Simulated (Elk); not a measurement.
An Elk run on Nd with settings drawn from a wide range, so not all are converged; totals and levels move with the basis, and no second program has checked them. Theory: Elk 11.2.3 with local patches, DFT, PBE, all-electron APW+lo, Dirac cores, scalar-relativistic bands. Elk's input is in atomic units.

Command: `OMP_NUM_THREADS=1 elk` The run took about 26 s on 1 thread of a shared machine.

```
tasks
  0
  110
  115
  10

xctype
  20

rgkmax
  5.5

gmaxvr
  16

lmaxapw
  9

lmaxo
  8

lmaxi
  3

nrmtscf
  1.5

nempty
  8

epspot
  1e-07

epsengy
  0.0001

maxscl
  100

swidth
  0.0005

stype
  3

lradstp
  4

mixtype
  3

hmaxvr
  4

tforce
  .true.

sppath
  './'

avec
  -3.94804466416 3.94804466416 3.94804466416
  3.94804466416 -3.94804466416 3.94804466416
  3.94804466416 3.94804466416 -3.94804466416

atoms
  1
  'Nd.in'
  1
  0.000000000000 0.000000000000 0.000000000000   0.000 0.000 0.000

ngridk
  11 11 11

wplot
  120 100 1
  -0.55 0.3
```

Muffin-tin radii in the species files: Nd 2.80 bohr.

Structure from Materials Project entry mp-4 (possibly hypothetical), not relaxed further. The listed cell was then made from it by scaling, straining or moving an atom.

Spin polarisation is left out, and whether a magnetic state lies lower isn't shown here. Semilocal functionals without U also describe localised f shells poorly.

No spin–orbit coupling, which matters for the heavy atoms here.

Question: What does the run give?

Answer: It converged; total energy -9629.9287 Ha, charge error 0.0001 e; sphere charges Nd 57.73 e; gap none; Nd core levels 1s 43362.6, 2s 7010.0, 2p1/2 6631.3, 2p3/2 6111.3, 3s 1521.0, 3p1/2 1359.4, 3p3/2 1255.6, 3d3/2 974.4, 3d5/2 952.0, 4s 302.1, 4p1/2 241.1, 4p3/2 218.5, 4d3/2 118.2, 4d5/2 114.2 eV below the Fermi level; 34 SCF iterations.
